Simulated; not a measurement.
**Point defect: Si on a Ga site in GaN**

Theory: DFT PBE, scalar-relativistic, plane waves, PAW. Run with 420 eV cutoff, 3×3×3 k-mesh, Gaussian smearing of 0.01 eV, collinear spin in charge 0 alone.

Host crystal, relaxed:

```
Ga N
1.0
     3.21837    0.00000    0.00000
    -1.60919    2.78719    0.00000
     0.00000    0.00000    5.24317
Ga N
2 2
Direct
  0.66667 0.33333 0.49913
  0.33333 0.66667 0.99913
  0.66667 0.33333 0.87587
  0.33333 0.66667 0.37587
```

Supercell of 16 atoms, rows in host cell vectors: 0 0 -1; -2 -2 0; 0 2 0. Atoms relax at the host's cell from a start displaced at random by 0.06 Å near the defect, so other minima may exist. The cell is small, so energies carry finite-size errors of tenths of an eV. The host's Kohn–Sham gap is 1.71 eV.

Starting moments were lost in some runs.

Defect: Si on a Ga site at (0.667, 0.333, 0.499) of the host cell, charge +1.

Give the relaxed supercell.

```xyz
16
Lattice="0.0000 0.0000 -5.2432 -3.2184 -5.5744 0.0000 -3.2184 5.5744 0.0000" Properties=species:S:1:pos:R:3 pbc="T T T"
Si   -3.2049    3.7071   -2.6390
Ga   -1.5713    0.9343   -2.6014
Ga   -4.8388    0.9342   -2.6016
Ga   -3.2048   -1.8957   -2.6016
Ga   -1.5842   -0.9448   -0.0299
Ga   -3.2050    1.8626   -0.0301
Ga   -3.2051   -3.7253    0.0087
Ga   -4.8258   -0.9449   -0.0302
N    -3.2050    3.7072   -0.8350
N    -1.6010    0.9170   -0.6291
N    -4.8091    0.9170   -0.6291
N    -3.2050   -1.8612   -0.6292
N    -1.4735   -1.0087   -3.2417
N    -3.2050    1.9901   -3.2419
N    -3.2050   -3.7254   -3.2652
N    -4.9363   -1.0087   -3.2418
```
Around the defect: 1 N at 1.80 Å, 3 N at 1.82 Å. The run ended with a moment of 0.00 μB (no spin polarisation).

Cost: 3 runs of about 15 core-minutes in all, on AMD EPYC (Zen 3) (shared hosts).